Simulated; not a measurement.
# Run, ScCuO₂

Input file of the program:

```yaml
crystal:
  lattice:
    - [3.24393654, 0.0, 0.0]
    - [-1.62196827, 2.80933306, 0.0]
    - [0.0, 0.0, 11.45207748]
  atoms:
    - { symbol: Cu, position: [0.3333, 0.6667, 0.25] }
    - { symbol: Cu, position: [0.6666, 0.3333, 0.75] }
    - { symbol: Sc, position: [0.0, 0.0, 0.0] }
    - { symbol: Sc, position: [0.0, 0.0, 0.5] }
    - { symbol: O, position: [0.3333, 0.6667, 0.08984] }
    - { symbol: O, position: [0.6666, 0.3333, 0.58984] }
    - { symbol: O, position: [0.3333, 0.6667, 0.41016] }
    - { symbol: O, position: [0.6667, 0.3334, 0.91016] }
  symmetry: { tolerance: 0.0003 }
kpoints:
  mp_grid: { grid: [9, 9, 3], shift: [0, 0, 0] }
  band_path:
    path:
      - [0.0, 0.0, 0.0]
      - [0.49999989, 1.4e-07, 0.0]
      - [0.33333326, 0.33333355, 0.0]
      - [0.0, 0.0, 0.0]
      - [0.0, 0.0, 0.5]
      - [0.49999989, 1.4e-07, 0.5]
      - [0.33333326, 0.33333355, 0.5]
      - [0.0, 0.0, 0.5]
    npoints: 7
magnetization:
  spin_polarized: false
scf:
  occupations: { method: cold, width: 0.0205 }
  lower_state_search: "off"
  max_iter: 200
hamiltonian:
  pseudopotentials: { kind: paw }
  xc: r2scan
  hubbard:
    projectors: all-electron-ortho-atomic
    sites: [{ species: Cu, l: d, u_eff: 2.52 }]
basis:
  ecutwfc: 500
  fft_grid_basis: typed
output:
  forces: true
  stress: true
  eigenvalues: true
  bader: true
  populations: true
  elf: true
  write_potential: true
  volumetric_format: npy
  dos:
    e_range: [-12, 8]
    de: 0.05
    projected: { site_lists: { Cu: [Cu], O: [O], Sc: [Sc] } }
checkpoint:
  read: saved_state
```

The run starts from an earlier solution of this cell. 

Parts of the output:

```
SCF iter   1: F=—  Δρ=7.02e-3  dr2=3.15e-3  dr2_τ=6.22e-3
SCF iter   2: F=—  S|Δr|=    0.00e0  Δρ=3.68e-3  dr2=8.44e-4  dr2_τ=1.62e-3
SCF iter   3: F=—  S|Δr|=    0.00e0  Δρ=7.13e-4  dr2=2.61e-4  dr2_τ=1.63e-5
SCF iter   4: F=—  S|Δr|=    0.00e0  Δρ=2.14e-4  dr2=2.81e-5  dr2_τ=2.96e-6
SCF iter   5: F=—  S|Δr|=    0.00e0  Δρ=6.20e-5  dr2=2.35e-6  dr2_τ=1.85e-7
SCF iter   6: F=—  S|Δr|=    0.00e0  Δρ=1.85e-5  dr2=3.07e-7  dr2_τ=3.64e-8
SCF iter   7: F=-19827.6189 eV  S|Δr|=    0.00e0  Δρ=5.41e-6  dr2=3.47e-8  dr2_τ=1.69e-9
Free energy (F): -19827.6189 eV
Harris-Foulkes:  -19827.6189 eV  (|F-HF|=1.66e-8)
Internal energy: -19827.6189 eV  (E = F + TS)
E sigma→0 (E₀):  -19827.6189 eV
Fermi energy:    10.1466 eV
--- Per-component energies (eV) ---
  E_band       = -1386.7273
  E_kinetic    = 1829.9699
  E_local      = -13353.5715  (includes V_loc(G=0)·N_el)
  E_nonlocal   = 1151.5313
  E_hartree    = 5646.8153
  E_xc         = -662.3568
  E_vxc        = -955.8471  (∫ρ·V_xc dr)
  E_hubbard    = 0.6619  (on-site DFT+U / exact-exchange correction)
  E_vhub       = -23.1240  (the Hubbard potential's part of the band-sum identity)
  E_paw        = -5934.9268  (= ΣΔE_a)
  E_vpaw       = -1392.7977  (= ΣTr[D̂ρ^β])
  E_aug_tail   = 0.0042  (compensation charges beyond the density's cutoff)
  E_vtau       = 63.4770  (kinetic-family band-sum trace: ∫τ·v_τ [+ j·A + Jᵃ·Aᵃ] dr)
  E_ewald      = -8504.5396
  E_core_change = -1.2070  (= ΣΔE_core)
  E_smearing   =  0.0000  (= −TS)
--- Stress (GPa, compression-positive) ---
       -3.7198       0.0000       0.0000
        0.0000      -3.7198       0.0000
        0.0000       0.0000      -2.3946
  P = ⅓ Tr σ = -3.2780 GPa (-32.780 kbar)
--- Löwdin populations: 8 sites ---
  site symbol       q [e]
     0     Cu     18.4045
     1     Cu     18.4045
     2     Sc      9.7636
     3     Sc      9.7636
     4      O      6.8486
     5      O      6.8486
     6      O      6.8486
     7      O      6.8486
  spilling = 0.0032 (of n_electrons = 84.0000)
--- Bader charges: 8 sites ---
  site symbol  charge [e]  shift [e]
     0     Cu      0.5723     0.0052
     1     Cu      0.5723     0.0052
     2     Sc      2.1044     0.0005
     3     Sc      2.1044     0.0005
     4      O     -1.3384     0.0029
     5      O     -1.3384     0.0029
     6      O     -1.3384     0.0029
     7      O     -1.3384     0.0029
```

Origin: a database entry at a rescaled volume.

Run time: the run behind this (8 atoms in its input) took 54 s of wall time on one thread (processor not recorded). The program was a development build.
